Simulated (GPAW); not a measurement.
# ZnS (F-43m) in GPAW: a series of runs

One crystal, ZnS, is run at these levels: revPBE+D3, PBEsol+D4, rSCAN; tasks: equation of state.

All numbers are computed with GPAW 26.7.0; they aren't measurements. Logs are shortened: lines on timing, memory, paths and dates and some standing lists are left out, and cuts for length are marked. The log counts tension as positive stress, the text compression.

**Experimental background.**

From “Electronic, vibrational, and thermodynamic properties of ZnS (zincblende and rocksalt structure)”, 2009, arxiv:0911.5022, for a bulk crystal of ZnS: bulk modulus 76.9 GPa.

The runs below are set against these values where they give the same quantity.

## 1. The structure

Symmetry: F-43m, No. 216, cubic system. The conventional cell has a = 5.404 Å, b = 5.404 Å, c = 5.404 Å, α = 90.00°, β = 90.00°, γ = 90.00°. Zn (site symmetry -43m) is surrounded by 4 S at 2.34 Å. S (site symmetry -43m) has 4 Zn at 2.34 Å as nearest neighbours.

## 2. Equation of state, revPBE+D3

Contents of run.py:

```python
from ase.calculators.mixing import SumCalculator
from ase.eos import EquationOfState
from ase.io import Trajectory
from ase.spacegroup import crystal
from ase.units import GPa
from dftd3.ase import DFTD3
from gpaw import GPAW, PW

# Zn 4c
# S 4a
atoms = crystal(['Zn', 'S'],
                basis=[[0.25, 0.25, 0.25],
                       [0.0, 0.0, 0.0]],
                spacegroup=216, setting=1,  # F-43m
                cellpar=[5.404, 5.404, 5.404, 90.0, 90.0, 90.0],
                primitive_cell=True)

traj = Trajectory('eos.traj', 'w')
volumes, energies = [], []
for x in [0.94, 0.96, 0.98, 1.0, 1.02, 1.04, 1.06]:
    a = atoms.copy()
    a.set_cell(atoms.cell * x**(1 / 3), scale_atoms=True)
    calc = GPAW(mode=PW(600),
                xc='revPBE',
                kpts={'size': (7, 7, 7), 'gamma': True},
                occupations={'name': 'fermi-dirac', 'width': 0.05},
                nbands=18,
                convergence={'density': 1e-05, 'energy': 1e-05},
                maxiter=150,
                txt=f'eos-{x:.2f}.txt')
    a.calc = SumCalculator([calc, DFTD3(method='revpbe', damping='d3zero')])
    energies.append(a.get_potential_energy())
    volumes.append(a.get_volume())
    p = -a.get_stress()[:3].mean() / GPa
    calc.write(f'eos-{x:.2f}.gpw')
    traj.write(a)
    print(f'{x:.2f} {volumes[-1]:10.4f} A^3 {energies[-1]:14.6f} eV {p:9.3f} GPa', flush=True)

v0, e0, B = EquationOfState(volumes, energies, eos='birchmurnaghan').fit()
print(f'V0 = {v0:.4f} A^3, E0 = {e0:.6f} eV, B0 = {B / GPa:.2f} GPa')
```

Potentials or basis: the program's PAW data sets (release 1.2.1) made for this functional, pw.

Command:

```bash
$ OMP_NUM_THREADS=1 python run.py
```

Standard output:

```text
__  _  _
 | _ |_)|_||  |
 |__||  | ||/\| - 26.7.0

Input parameters:
  mode=PW(ecut=600.0),
  convergence={'density': 1e-05, 'energy': 1e-05},
  kpts=MonkhorstPack(size=(7, 7, 7), gamma=True),
  maxiter=150,
  nbands=18,
  occupations=Occupations(name='fermi-dirac', width=0.05),
  xc=XC(name='revPBE')

Diagonalizing LCAO Hamiltonian
Converting LCAO to pw mode

           Zn

       S

Atoms  # Å, Bohr magnetons
|   | symbol |        x |        y |        z |    initial magnetic moments |
|---|--------|----------|----------|----------|-----------------------------|
| 0 |     Zn | 1.323421 | 1.323421 | 1.323421 | ( 0.0000,  0.0000,  0.0000) |
| 1 |      S | 0.000000 | 0.000000 | 0.000000 | ( 0.0000,  0.0000,  0.0000) |

Unit cell  # Å
| periodic |        x |        y |        z |  lengths |    angles |
|----------|----------|----------|----------|----------|-----------|
|      yes | 0.000000 | 2.646842 | 2.646842 | 3.743199 | 60.000000 |
|      yes | 2.646842 | 0.000000 | 2.646842 | 3.743199 | 60.000000 |
|      yes | 2.646842 | 2.646842 | 0.000000 | 3.743199 | 60.000000 |

Number of symmetries: 24
Symmetry operations  # r_c * U_cc + t_c -> r_c
|    | kind |            matrix            |
|----|------|------------------------------|
|  0 |  E   |  1, 0, 0,  0, 1, 0,  0, 0, 1 |
|  1 |  σ   |  1, 0, 0,  0, 0, 1,  0, 1, 0 |
|  2 |  σ   |  1, 0,-1,  0, 1,-1,  0, 0,-1 |
|  3 |  C3  |  1, 0,-1,  0, 0,-1,  0, 1,-1 |
|  4 |  C3  |  1,-1, 0,  0,-1, 1,  0,-1, 0 |
|  5 |  σ   |  1,-1, 0,  0,-1, 0,  0,-1, 1 |
|  6 |  σ   |  0, 1, 0,  1, 0, 0,  0, 0, 1 |
|  7 |  C3  |  0, 1, 0,  0, 0, 1,  1, 0, 0 |
|  8 |  C2  |  0, 1,-1,  1, 0,-1,  0, 0,-1 |
|  9 |  S4  |  0, 1,-1,  0, 0,-1,  1, 0,-1 |
| 10 |  C3  |  0, 0, 1,  1, 0, 0,  0, 1, 0 |
| 11 |  σ   |  0, 0, 1,  0, 1, 0,  1, 0, 0 |
| 12 |  S4  |  0, 0,-1,  1, 0,-1,  0, 1,-1 |
| 13 |  C3  |  0, 0,-1,  0, 1,-1,  1, 0,-1 |
| 14 |  S4  |  0,-1, 1,  1,-1, 0,  0,-1, 0 |
| 15 |  C2  |  0,-1, 1,  0,-1, 0,  1,-1, 0 |
| 16 |  C3  |  0,-1, 0,  1,-1, 0,  0,-1, 1 |
| 17 |  S4  |  0,-1, 0,  0,-1, 1,  1,-1, 0 |
| 18 |  S4  | -1, 1, 0, -1, 0, 1, -1, 0, 0 |
| 19 |  C3  | -1, 1, 0, -1, 0, 0, -1, 0, 1 |
| 20 |  C3  | -1, 0, 1, -1, 1, 0, -1, 0, 0 |
| 21 |  S4  | -1, 0, 1, -1, 0, 0, -1, 1, 0 |
| 22 |  σ   | -1, 0, 0, -1, 1, 0, -1, 0, 1 |
| 23 |  C2  | -1, 0, 0, -1, 0, 1, -1, 1, 0 |

BZ-sampling:
  Number of BZ points: 343
  Number of IBZ points: 20

  Monkhorst-Pack size: [7, 7, 7]
  Monkhorst-Pack shift: [0, 0, 0]

K-points  # in reciprocal-cell coordinates
|     |                                coordinates |     weight |
|-----|--------------------------------------------|------------|
|   0 | (  0.00000000,   0.00000000,   0.00000000) | 0.00291545 |
|   1 | (  0.14285714,   0.14285714,   0.00000000) | 0.01749271 |
|   2 | (  0.14285714,   0.14285714,   0.14285714) | 0.02332362 |
|   3 | (  0.28571429,   0.14285714,   0.14285714) | 0.03498542 |
|   4 | (  0.28571429,   0.28571429,   0.00000000) | 0.01749271 |
|   5 | (  0.28571429,   0.28571429,   0.14285714) | 0.06997085 |
|   6 | (  0.28571429,   0.28571429,   0.28571429) | 0.02332362 |
|   7 | (  0.42857143,  -0.28571429,  -0.28571429) | 0.03498542 |
|   8 | (  0.42857143,   0.28571429,  -0.42857143) | 0.13994169 |
|   9 | (  0.42857143,   0.28571429,  -0.28571429) | 0.06997085 |
| ... |                                            |            |
|  19 | (  0.42857143,   0.42857143,   0.42857143) | 0.02332362 |

Plane wave coefficients: 1259
Cutoff: 600.0 eV

Spin-components: 1 (collinear spins)
Bands:           18
Projectors:      11
Spin-degeneracy: 2
Datatype:        complex128

Parallelization:
  kpt:    1
  domain: 1
  band:   1

Density:
  Valence electrons: 18.0
  Components: 1
  Grid points: [24 24 24]
  Charge: 0.0  # |e|

Potential:
  Grid points: [24 24 24]

species:
  Zn:
    name:    Zinc
    Z:       30.0
    valence: 12
    core:    18
    charge:  0.0  # [|e|]
    compensation charges:
      type: gauss
      rc: 0.37  # [Å]
      lmax: 2
    cutoffs:
      filter: 2.14  # [Å]
      core: 2.28  # [Å]
    projectors
    | kind |    occ | energy [eV] | rcut [Å] |
    |------|--------|-------------|----------|
    |   4s |  2.000 |      -5.896 |    1.286 |
    |   4p |  0.000 |      -1.089 |    1.270 |
    |   3d | 10.000 |     -10.079 |    1.180 |
    |    s |        |      21.315 |    1.286 |
    |    p |        |      26.122 |    1.270 |
    |    d |        |      17.133 |    1.180 |

    Using partial waves for Zn as LCAO basis

  S:
    name:    Sulfur
    Z:       16.0
    valence: 6
    core:    10
    charge:  0.0  # [|e|]
    compensation charges:
      type: gauss
      rc: 0.24  # [Å]
      lmax: 2
    cutoffs:
      filter: 1.77  # [Å]
      core: 1.66  # [Å]
    projectors
    | kind |    occ | energy [eV] | rcut [Å] |
    |------|--------|-------------|----------|
    |   3s |  2.000 |     -17.230 |    0.974 |
    |   3p |  4.000 |      -6.978 |    0.979 |
    |    s |        |       9.981 |    0.974 |
    |    p |        |      20.234 |    0.979 |
    |    d |        |       0.000 |    0.900 |

    Using partial waves for S as LCAO basis

Reference energy: -59725.887415  # eV

eigensolver:
  PPCG
  Converge bands: occupied
  niter=2

density mixing:
  MSR1-Mixer
  Pratt-step length: 0.05
  Maximum mixing coefficient: 0.75
  Old densities: 10
  SVD Regularization: 0.005
  Good broyden scale: 1.0
  Trust region scale: 1.0
  Backstep threshold: 4.0
  History deletion threshold: 6.0
  Fourier metric: weight=20.0, sigma=0.015

occupation numbers:
  Fermi-Dirac:
    width: 0.0500  # eV

poisson solver:
  ecut: 4800.0  # eV

xc functional:
  name: revPBE with 2 nearest neighbor stencil

convergence criteria:
- Maximum integral of absolute [dens]ity change: 1e-05 electrons / valence electron
- Maximum [total energy] change in last 3 cyles: 1e-05 eV / valence electron
- Maximum integral of absolute [eigenst]ate change: 4e-08 eV^2 / valence electron
maximum number of iterations: 150

SCF iterations
|iter     | |      energy | eigst |  dens |
|---------|-|-------------|-------|-------|
|iter:   1| |   -6.576289 | -0.01 |       |
|iter:   2| |   -6.490914 | -1.77 | -1.18 |
|iter:   3| |   -6.208532 | -1.48 | -1.22 |
|iter:   4| |   -6.213422 | -2.60 | -1.78 |
|iter:   5| |   -6.216342 | -3.46 | -2.21 |
|iter:   6| |   -6.216391 | -4.23 | -2.94 |
|iter:   7| |   -6.216440c| -4.96 | -3.44 |
|iter:   8| |   -6.216453c| -5.28 | -3.80 |
|iter:   9| |   -6.216453c| -7.73c| -4.77 |
|iter:  10| |   -6.216453c| -7.56c| -5.21c|

Converged in 10 steps
Energy contributions relative to reference atoms: (reference = -59725.887415)

Energy contributions:
  Kinetic:          15.035260
  Coulomb:         -12.372971
  Zero:              0.046691
  External:          0.000000
  Xc:               -8.925432
  Entropy:          -0.000000
  Spinorbit:         0.000000
  ----------------------------
  Free energy:      -6.216453
  Extrapolated:     -6.216453

dipole moment: (-19.697527, -19.697527, -19.697527)  # |e|*Ang

Fermi level: 5.484
Eigenvalues  # (at kpt = [0.000, 0.000, 0.000])
| band index |      eig [eV] | occ [0-2] |
|------------|---------------|-----------|
|          0 |        -9.041 |     2.000 |
|          1 |        -2.026 |     2.000 |
|          2 |        -2.026 |     2.000 |
|          3 |        -2.026 |     2.000 |
|          4 |        -1.458 |     2.000 |
|          5 |        -1.458 |     2.000 |
[... 10 lines left out ...]
|         16 |        19.388 |     0.000 |
|         17 |        19.388 |     0.000 |

Gap: 2.496 eV
Transition (v -> c):
  (s=0, k=0, n=8, [0.00, 0.00, 0.00]) -> (s=0, k=0, n=9, [0.00, 0.00, 0.00])
No difference between direct/indirect transitions

Stress tensor  # eV/Ang^3
|         x |         y |         z |
|-----------|-----------|-----------|
| -0.058457 | -0.000000 |  0.000000 |
| -0.000000 | -0.058457 |  0.000000 |
|  0.000000 |  0.000000 | -0.058457 |

# Writing to eos-0.94.gpw (mode='')
```

It took 59 s on 1 thread of Intel Xeon Platinum 8488C (Sapphire Rapids), shared host; peak memory 0.22 GiB.

What came out:

```yaml
Equilibrium_volume: 19.28 Å³/atom
Bulk_modulus: 83 GPa
Pressure_derivative_of_the_bulk_modulus: 4.8
```

Energy against volume, from the lowest point:
```csv
volume (Å³/atom),energy (meV/atom)
18.543,7.78
18.938,1.58
19.332,0.00
19.727,2.53
20.121,8.74
20.516,18.19
20.910,30.51
```

## 3. Equation of state, PBEsol+D4

Contents of run.py:

```python
from ase import Atoms
from ase.calculators.mixing import SumCalculator
from ase.eos import EquationOfState
from ase.io import Trajectory
from ase.units import GPa
from dftd4.ase import DFTD4
from gpaw import GPAW, PW, setup_paths

setup_paths.insert(0, '.')

atoms = Atoms(['Zn', 'S'],
              cell=[[0.0, 2.702, 2.702],
                    [2.702, 0.0, 2.702],
                    [2.702, 2.702, 0.0]],
              scaled_positions=[[0.75, 0.75, 0.75],
                                [0.0, 0.0, 0.0]],
              pbc=True)

traj = Trajectory('eos.traj', 'w')
volumes, energies = [], []
for x in [0.94, 0.96, 0.98, 1.0, 1.02, 1.04, 1.06]:
    a = atoms.copy()
    a.set_cell(atoms.cell * x**(1 / 3), scale_atoms=True)
    calc = GPAW(mode=PW(600),
                xc='PBEsol',
                kpts={'size': (7, 7, 7), 'gamma': True},
                occupations={'name': 'fermi-dirac', 'width': 0.05},
                nbands=18,
                convergence={'density': 1e-05, 'energy': 1e-05},
                maxiter=150,
                txt=f'eos-{x:.2f}.txt')
    a.calc = SumCalculator([calc, DFTD4(method='pbesol')])
    energies.append(a.get_potential_energy())
    volumes.append(a.get_volume())
    p = -a.get_stress()[:3].mean() / GPa
    calc.write(f'eos-{x:.2f}.gpw')
    traj.write(a)
    print(f'{x:.2f} {volumes[-1]:10.4f} A^3 {energies[-1]:14.6f} eV {p:9.3f} GPa', flush=True)

v0, e0, B = EquationOfState(volumes, energies, eos='birchmurnaghan').fit()
print(f'V0 = {v0:.4f} A^3, E0 = {e0:.6f} eV, B0 = {B / GPa:.2f} GPa')
```

Potentials or basis: PAW data sets generated in the run's folder for this functional, pw.

Command:

```bash
$ gpaw-setup -f PBEsol S Zn
$ OMP_NUM_THREADS=1 python run.py
```

It took 63 s on 1 thread of Intel Xeon Platinum 8488C (Sapphire Rapids), shared host; peak memory 0.23 GiB.

Results (log left out):

| Property | Result |
| --- | --- |
| Equilibrium volume | 18.88 Å³/atom |
| Bulk modulus | 83 GPa |
| Pressure derivative of the bulk modulus | 4.4 |

Energy against volume, from the lowest point:
```tsv
volume (Å³/atom)	energy (meV/atom)
18.543	1.57
18.938	0.00
19.332	2.62
19.727	8.96
20.121	18.66
20.516	31.35
20.910	46.70
```

## 4. Equation of state, rSCAN

Contents of run.py:

```python
from ase.eos import EquationOfState
from ase.io import Trajectory, read
from ase.units import GPa
from gpaw import GPAW, PW

atoms = read('ZnS.cif')

traj = Trajectory('eos.traj', 'w')
volumes, energies = [], []
for x in [0.94, 0.96, 0.98, 1.0, 1.02, 1.04, 1.06]:
    a = atoms.copy()
    a.set_cell(atoms.cell * x**(1 / 3), scale_atoms=True)
    calc = GPAW(mode=PW(600),
                xc='MGGA_X_RSCAN+MGGA_C_RSCAN',
                kpts={'size': (7, 7, 7), 'gamma': True},
                occupations={'name': 'fermi-dirac', 'width': 0.05},
                nbands=18,
                convergence={'density': 1e-05, 'energy': 1e-05},
                maxiter=150,
                txt=f'eos-{x:.2f}.txt')
    a.calc = calc
    energies.append(a.get_potential_energy(force_consistent=True))
    volumes.append(a.get_volume())
    p = -a.get_stress()[:3].mean() / GPa
    calc.write(f'eos-{x:.2f}.gpw')
    traj.write(a)
    print(f'{x:.2f} {volumes[-1]:10.4f} A^3 {energies[-1]:14.6f} eV {p:9.3f} GPa', flush=True)

v0, e0, B = EquationOfState(volumes, energies, eos='birchmurnaghan').fit()
print(f'V0 = {v0:.4f} A^3, E0 = {e0:.6f} eV, B0 = {B / GPa:.2f} GPa')
```

Contents of ZnS.cif:

```cif
data_ZnS
_cell_length_a 3.82120505
_cell_length_b 3.82120505
_cell_length_c 3.82120505
_cell_angle_alpha 60.00000000
_cell_angle_beta 60.00000000
_cell_angle_gamma 60.00000000
_space_group_name_H-M_alt 'P1'
_space_group_name_Hall 'P 1'
_space_group_IT_number 1
loop_
_space_group_symop_operation_xyz
'x,y,z'
loop_
_atom_site_label
_atom_site_type_symbol
_atom_site_symmetry_multiplicity
_atom_site_Wyckoff_symbol
_atom_site_fract_x
_atom_site_fract_y
_atom_site_fract_z
_atom_site_occupancy
Zn1 Zn 1 a 0.7500000000 0.7500000000 0.7500000000 1
S1 S 1 a 0.0000000000 0.0000000000 0.0000000000 1
```

Potentials or basis: GPAW PAW data sets (gpaw-data 1.2.1), pw.

Command:

```bash
$ OMP_NUM_THREADS=1 python run.py
```

Wall time 3.5 min (1 thread of Intel Xeon Platinum 8488C (Sapphire Rapids), shared host); peak memory 0.62 GiB.

It converged, with:

```
Equilibrium volume : 19.45 Å³/atom (rough: see the caveat)
Bulk modulus       : 81 GPa (rough)
```

Energy against volume, from the lowest point:
| volume (Å³/atom) | energy (meV/atom) |
| --- | --- |
| 18.543 | 11.38 |
| 18.938 | 3.36 |
| 19.332 | 0.00 |
| 19.727 | 0.79 |
| 20.121 | 5.34 |
| 20.516 | 13.23 |
| 20.910 | 24.11 |

Caveat: the PAW data sets were made with another functional, which shifts forces and pressure a little.

## 5. Overview

| level | potentials or basis | V0 of scaled cells (Å³/atom) | B0 (GPa) |
| --- | --- | --- | --- |
| revPBE+D3 | the program's PAW data sets (release 1.2.1) made for this functional, pw | 19.28 | 83 |
| PBEsol+D4 | PAW data sets generated in the run's folder for this functional, pw | 18.88 | 83 |
| rSCAN | GPAW PAW data sets (gpaw-data 1.2.1), pw | - | - |

Alike in all rows: task equation of state; no spin polarisation; cell as given; k mesh 7 × 7 × 7; cutoff (eV) 600; smearing fermi-dirac 0.05 eV.

Caveats: the PAW data sets were made with another functional, which shifts forces and pressure a little (some runs).

Total energies depend on the potentials used, so only differences within one code and one set of settings carry meaning.

## 6. Comparison with measurements

Step 2. Against the measured bulk modulus of ZnS, 76.9 GPa (quoted in “Electronic, vibrational, and thermodynamic properties of ZnS (zincblende and rocksalt structure)”, 2009, arxiv:0911.5022), the calculated 83 GPa is off by +7.8 %. The fit is for a static lattice scaled at fixed shape and fixed fractional positions.

Step 3. Measured bulk modulus of ZnS: 76.9 GPa (quoted in “Electronic, vibrational, and thermodynamic properties of ZnS (zincblende and rocksalt structure)”, 2009, arxiv:0911.5022). This calculation gives 83 GPa (+7.4 %). The fit is for a static lattice scaled at fixed shape and fixed fractional positions.
